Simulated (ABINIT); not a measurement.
# Si (Fd-3m) in ABINIT: notebook

The runs below take Si through single point, with PBE.

Everything below comes from runs of ABINIT 10.8.3 (patched build). Logs are shortened: lines on timing, memory, paths and dates and some standing lists are left out, and cuts for length are marked. The log counts tension as positive stress, the text compression.

**1. Starting point**

It takes space group Fd-3m (No. 227, cubic). Conventional cell: a = 5.444 Å, b = 5.444 Å, c = 5.444 Å, α = 90.00°, β = 90.00°, γ = 90.00°. Si (site symmetry -43m) is surrounded by 4 Si at 2.36 Å.

**2. Single point, PBE**

The input, run.abi:

```
# Pseudopotentials
pp_dirpath "./"
pseudos "Si.upf"

# Structure
acell 7.2740828278 7.2740828278 7.2740828278
rprim
     0.0000000000     0.7071067812     0.7071067812
     0.7071067812     0.0000000000     0.7071067812
     0.7071067812     0.7071067812     0.0000000000
ntypat 1
znucl 14
natom 2
typat 1 1
xred
     0.5000000000     0.5000000000     0.5000000000
     0.7500000000     0.7500000000     0.7500000000

# Plane-wave basis
ecut 14.0

# k points
kptopt 1
ngkpt 6 6 6
nshiftk 1
shiftk 0.0 0.0 0.0

# Exchange and correlation
ixc 11

# Bands and occupations
nband 8
occopt 3
tsmear 0.00183747

# SCF cycle
nstep 100
tolvrs 1.0e-10

# Output
iomode 3
prtwf 0
prtden 0
prteig 0
prtebands 0
enunit 1
```

Potentials or basis: PseudoDojo NC SR PBE v0.4.1 standard.

The run is started by

```console
> abinit run.abi > log 2>&1
```

run.abo:

```text
.Version 10.8.3 of ABINIT
 Symmetries : space group Fd -3 m (#227); Bravais cF (face-center cubic)
================================================================================
 Values of the parameters that define the memory need of the present run
     intxc =       0    ionmov =       0      iscf =       7    lmnmax =       6
     lnmax =       6     mgfft =      27  mpssoang =       3    mqgrid =    3001
     natom =       2  nloc_mem =       1    nspden =       1   nspinor =       1
    nsppol =       1      nsym =      48    n1xccc =    2501    ntypat =       1
    occopt =       3   xclevel =       2
       mpw =         692          nfft =       19683          nkpt =          16
================================================================================
================================================================================

--------------------------------------------------------------------------------
------------- Echo of variables that govern the present computation ------------
--------------------------------------------------------------------------------
 -outvars: echo values of preprocessed input variables --------
            acell      7.2740828278E+00  7.2740828278E+00  7.2740828278E+00 Bohr
              amu      2.80855000E+01
             ecut      1.40000000E+01 Hartree
           enunit           1
              ixc          11
         kptrlatt        6    0    0      0    6    0      0    0    6
          kptrlen      4.36444970E+01
            natom           2
            nband           8
            ngfft          27      27      27
             nkpt          16
            nstep         100
             nsym          48
           ntypat           1
           occopt           3
           prtden           0
        prtebands           0
           prteig           0
            prtwf           0
            rprim      0.0000000000E+00  7.0710678120E-01  7.0710678120E-01
                       7.0710678120E-01  0.0000000000E+00  7.0710678120E-01
                       7.0710678120E-01  7.0710678120E-01  0.0000000000E+00
          spgroup         227
           tolvrs      1.00000000E-10
           tsmear      1.83747000E-03 Hartree
            typat      1  1
           xangst      2.7218511847E+00  2.7218511847E+00  2.7218511847E+00
                       4.0827767770E+00  4.0827767770E+00  4.0827767770E+00
            xcart      5.1435532945E+00  5.1435532945E+00  5.1435532945E+00
                       7.7153299418E+00  7.7153299418E+00  7.7153299418E+00
             xred      5.0000000000E-01  5.0000000000E-01  5.0000000000E-01
                       7.5000000000E-01  7.5000000000E-01  7.5000000000E-01
            znucl       14.00000

================================================================================

 chkinp: Checking input parameters for consistency.

================================================================================
== DATASET  1 ==================================================================

--- !DatasetInfo
iteration_state: {dtset: 1, }
dimensions: {natom: 2, nkpt: 16, mband: 8, nsppol: 1, nspinor: 1, nspden: 1, mpw: 692, }
cutoff_energies: {ecut:  14.0, pawecutdg:  -1.0, }
electrons: {nelect:   8.00000000E+00, charge:   0.00000000E+00, occopt:   3.00000000E+00, tsmear:   1.83747000E-03, }
meta: {optdriver: 0, ionmov: 0, optcell: 0, iscf: 7, paral_kgb: 0, }
...

 Exchange-correlation functional for the present dataset will be:
  GGA: Perdew-Burke-Ernzerhof functional - ixc=11
  J.P.Perdew, K.Burke, M.Ernzerhof, PRL 77, 3865 (1996)

 Real(R)+Recip(G) space primitive vectors, cartesian coordinates (Bohr,Bohr^-1):
 R(1)=  0.0000000  5.1435533  5.1435533  G(1)= -0.0972091  0.0972091  0.0972091
 R(2)=  5.1435533  0.0000000  5.1435533  G(2)=  0.0972091 -0.0972091  0.0972091
 R(3)=  5.1435533  5.1435533  0.0000000  G(3)=  0.0972091  0.0972091 -0.0972091
 Unit cell volume ucvol=  2.7215714E+02 bohr^3
 Angles (23,13,12)=  6.00000000E+01  6.00000000E+01  6.00000000E+01 degrees

 getcut: wavevector=  0.0000  0.0000  0.0000  ngfft=  27  27  27
         ecut(hartree)=     14.000   => boxcut(ratio)=   2.12524

--- Pseudopotential description ------------------------------------------------
- pspini: atom type   1  psp file is ./Si.upf
12 -101130 2 -1 1510                          pspcod,pspxc,lmax,lloc,mmax
     nproj     2     2     2

   1.49491450E+02                                ecore*ucvol(ha*bohr**3)
--------------------------------------------------------------------------------

================================================================================

--- !BeginCycle
iteration_state: {dtset: 1, }
solver: {iscf: 7, nstep: 100, nline: 4, wfoptalg: 0, }
tolerances: {tolvrs: 1.00E-10, }
...

     iter   Etot(hartree)      deltaE(h)  residm     vres2
 ETOT  1  -8.4568005071869    -8.457E+00 2.275E-02 4.726E+00
 ETOT  2  -8.4614232022137    -4.623E-03 4.424E-04 1.300E-01
 ETOT  3  -8.4614654618361    -4.226E-05 7.836E-04 2.503E-03
 ETOT  4  -8.4614658878276    -4.260E-07 2.727E-04 1.151E-04
 ETOT  5  -8.4614659032147    -1.539E-08 3.437E-05 1.148E-06
 ETOT  6  -8.4614659033200    -1.054E-10 3.534E-05 1.021E-08
 ETOT  7  -8.4614659033206    -5.471E-13 6.945E-05 3.382E-11

 At SCF step    7       vres2   =  3.38E-11 < tolvrs=  1.00E-10 =>converged.

 Cartesian components of stress tensor (hartree/bohr^3)
  sigma(1 1)= -4.36016935E-05  sigma(3 2)=  0.00000000E+00
  sigma(2 2)= -4.36016935E-05  sigma(3 1)=  0.00000000E+00
  sigma(3 3)= -4.36016935E-05  sigma(2 1)=  0.00000000E+00

--- !ResultsGS
iteration_state: {dtset: 1, }
comment   : Summary of ground state results
lattice_vectors:
- [  0.0000000,   5.1435533,   5.1435533, ]
- [  5.1435533,   0.0000000,   5.1435533, ]
- [  5.1435533,   5.1435533,   0.0000000, ]
lattice_lengths: [   7.27408,    7.27408,    7.27408, ]
lattice_angles: [ 60.000,  60.000,  60.000, ] # degrees, (23, 13, 12)
lattice_volume:   2.7215714E+02
convergence: {deltae: -5.471E-13, res2:  3.382E-11, residm:  6.945E-05, diffor: null, }
etotal    :  -8.46146590E+00
entropy   :   0.00000000E+00
fermie    :   1.69934114E-01
cartesian_stress_tensor: # hartree/bohr^3
- [ -4.36016935E-05,   0.00000000E+00,   0.00000000E+00, ]
- [  0.00000000E+00,  -4.36016935E-05,   0.00000000E+00, ]
- [  0.00000000E+00,   0.00000000E+00,  -4.36016935E-05, ]
pressure_GPa:   1.2828E+00
xred      :
- [  5.0000E-01,   5.0000E-01,   5.0000E-01, Si]
- [  7.5000E-01,   7.5000E-01,   7.5000E-01, Si]
cartesian_forces: # hartree/bohr
- [ -1.63593451E-30,  -4.90780352E-30,  -1.63593451E-30, ]
- [  1.63593451E-30,   4.90780352E-30,   1.63593451E-30, ]
force_length_stats: {min:   5.42578094E-30, max:   5.42578094E-30, mean:   5.42578094E-30, }
...

 Integrated electronic density in atomic spheres:
 ------------------------------------------------
 Atom  Sphere_radius  Integrated_density
    1        2.00000          1.79460223
    2        2.00000          1.74866126
================================================================================

 ----iterations are completed or convergence reached----

 Mean square residual over all n,k,spin=   58.307E-08; max=  69.448E-06
 reduced coordinates (array xred) for    2 atoms
       0.500000000000      0.500000000000      0.500000000000
       0.750000000000      0.750000000000      0.750000000000
 rms dE/dt=  2.9149E-29; max dE/dt=  3.3658E-29; dE/dt below (all hartree)
    1       0.000000000000      0.000000000000      0.000000000000
    2      -0.000000000000     -0.000000000000     -0.000000000000

 cartesian coordinates (angstrom) at end:
    1      2.72185118469323     2.72185118469323     2.72185118469323
    2      4.08277677703985     4.08277677703985     4.08277677703985

 cartesian forces (hartree/bohr) at end:
    1     -0.00000000000000    -0.00000000000000    -0.00000000000000
    2      0.00000000000000     0.00000000000000     0.00000000000000
 frms,max,avg= 3.1325761E-30 4.9078035E-30   0.000E+00  0.000E+00  0.000E+00 h/b

 cartesian forces (eV/Angstrom) at end:
    1     -0.00000000000000    -0.00000000000000    -0.00000000000000
    2      0.00000000000000     0.00000000000000     0.00000000000000
 frms,max,avg= 1.6108354E-28 2.5236940E-28   0.000E+00  0.000E+00  0.000E+00 e/A
 length scales=  7.274082827800  7.274082827800  7.274082827800 bohr
              =  3.849278860081  3.849278860081  3.849278860081 angstroms
 Fermi (or HOMO) energy (eV) =   4.62414   Average Vxc (eV)=  -9.25834
 Eigenvalues (   eV  ) for nkpt=  16  k points:
 kpt#   1, nband=  8, wtk=  0.00463, kpt=  0.0000  0.0000  0.0000 (reduced coord)
  -7.62227    4.29520    4.29520    4.29520    6.84636    6.84636    6.84636    7.55577
 prteigrs : prtvol=0 or 1, do not print more k-points.

--- !EnergyTerms
iteration_state     : {dtset: 1, }
comment             : Components of total free energy in Hartree
kinetic             :  3.06314098426077E+00
hartree             :  5.52901709530413E-01
xc                  : -3.08877448900375E+00
Ewald energy        : -8.37832950983799E+00
psp_core            :  5.49283591482567E-01
local_psp           : -2.31058317718106E+00
non_local_psp       :  1.15089616111717E+00
internal            : -8.46146472963188E+00
'-kT*entropy'       : -1.17368867990798E-06
total_energy        : -8.46146590332056E+00
total_energy_eV     : -2.30248216902454E+02
band_energy         : -2.20707295758796E-01
...

 Cartesian components of stress tensor (hartree/bohr^3)
  sigma(1 1)= -4.36016935E-05  sigma(3 2)=  0.00000000E+00
  sigma(2 2)= -4.36016935E-05  sigma(3 1)=  0.00000000E+00
  sigma(3 3)= -4.36016935E-05  sigma(2 1)=  0.00000000E+00

-Cartesian components of stress tensor (GPa)         [Pressure=  1.2828E+00 GPa]
- sigma(1 1)= -1.28280611E+00  sigma(3 2)=  0.00000000E+00
- sigma(2 2)= -1.28280611E+00  sigma(3 1)=  0.00000000E+00
- sigma(3 3)= -1.28280611E+00  sigma(2 1)=  0.00000000E+00

== END DATASET(S) ==============================================================
================================================================================

 -outvars: echo values of variables after computation  --------
            acell      7.2740828278E+00  7.2740828278E+00  7.2740828278E+00 Bohr
           etotal     -8.4614659033E+00
            fcart     -1.6359345068E-30 -4.9078035205E-30 -1.6359345068E-30
                       1.6359345068E-30  4.9078035205E-30  1.6359345068E-30
            rprim      0.0000000000E+00  7.0710678120E-01  7.0710678120E-01
                       7.0710678120E-01  0.0000000000E+00  7.0710678120E-01
                       7.0710678120E-01  7.0710678120E-01  0.0000000000E+00
           strten     -4.3601693509E-05 -4.3601693509E-05 -4.3601693509E-05
                       0.0000000000E+00  0.0000000000E+00  0.0000000000E+00
           xangst      2.7218511847E+00  2.7218511847E+00  2.7218511847E+00
                       4.0827767770E+00  4.0827767770E+00  4.0827767770E+00
             xred      5.0000000000E-01  5.0000000000E-01  5.0000000000E-01
                       7.5000000000E-01  7.5000000000E-01  7.5000000000E-01
 Calculation completed.
```

Run time: 2.4 s. Hardware: 1 thread of AMD EPYC 7R43 (Zen 3), shared host; peak memory 0.06 GiB.

What came out:

| Property | Result |
| --- | --- |
| Free energy | -230.2482 eV |
| Pressure | 1.3 GPa |
| Band gap on the k mesh | 0.72 eV, indirect (least direct gap 2.55 eV) |
| Valence electrons inside the program's atomic spheres | Si 1.79, 1.75 (radii [1.0584] Å) |

Levels at points of the mesh, in eV from the valence-band top:
| k point | band 1 | band 2 | band 3 | band 4 | band 5 | band 6 | band 7 | band 8 |
| --- | --- | --- | --- | --- | --- | --- | --- | --- |
| (0.00, 0.00, 0.00) | -11.92 | 0.00 | 0.00 | 0.00 | 2.55 | 2.55 | 2.55 | 3.26 |
| (0.50, 0.00, 0.00) | -9.61 | -6.94 | -1.20 | -1.20 | 1.50 | 3.34 | 3.34 | 7.72 |
| (0.50, 0.50, 0.00) | -7.80 | -7.80 | -2.84 | -2.84 | 0.72 | 0.72 | 10.03 | 10.03 |

A k mesh can miss the band edges. Expect the measured gap to be larger: semilocal functionals such as PBE lack the derivative discontinuity.

**3. Single point, PBE**

The input, run.abi:

```
pp_dirpath "./"
pseudos "Si.upf"

acell 3*1.0
rprim
     0.0000000000     5.1435532945     5.1435532945
     5.1435532945     0.0000000000     5.1435532945
     5.1435532945     5.1435532945     0.0000000000
ntypat 1
znucl 14
natom 2
typat 1 1
xred
     0.5000000000     0.5000000000     0.5000000000
     0.7500000000     0.7500000000     0.7500000000

ecut 380.959407 eV

kptopt 1
ngkpt 6 6 6
nshiftk 1
shiftk 0.0 0.0 0.0

ixc 11

nband 8
occopt 3
tsmear 0.00183747

nstep 100
tolvrs 1.0e-10

iomode 3
prtwf 0
prtden 0
prteig 0
prtebands 0
enunit 1
prtvol 2
```

Potentials or basis: PseudoDojo NC SR PBE v0.5 stringent.

The run is started by

```console
> abinit run.abi > log 2>&1
```

Run time: 2.3 s. Hardware: 1 thread of AMD EPYC 7R43 (Zen 3), shared host; peak memory 0.06 GiB.

Results (log left out):

* Free energy: -230.2482 eV
* Pressure: 1.3 GPa
* Band gap on the k mesh: 0.72 eV, indirect (least direct gap 2.55 eV)
* Valence electrons inside the program's atomic spheres: Si 1.79, 1.75 (radii [1.0584] Å)

Levels at points of the mesh, in eV from the valence-band top:
```tsv
k point	band 1	band 2	band 3	band 4	band 5	band 6	band 7	band 8
(0.00, 0.00, 0.00)	-11.92	0.00	0.00	0.00	2.55	2.55	2.55	3.26
(0.50, 0.00, 0.00)	-9.61	-6.94	-1.20	-1.20	1.50	3.34	3.34	7.72
(0.50, 0.50, 0.00)	-7.80	-7.80	-2.84	-2.84	0.72	0.72	10.03	10.03
```

Caveat: the cutoff is short for stress, so the pressure is rough. As with any semilocal functional, this PBE gap is likely too small.
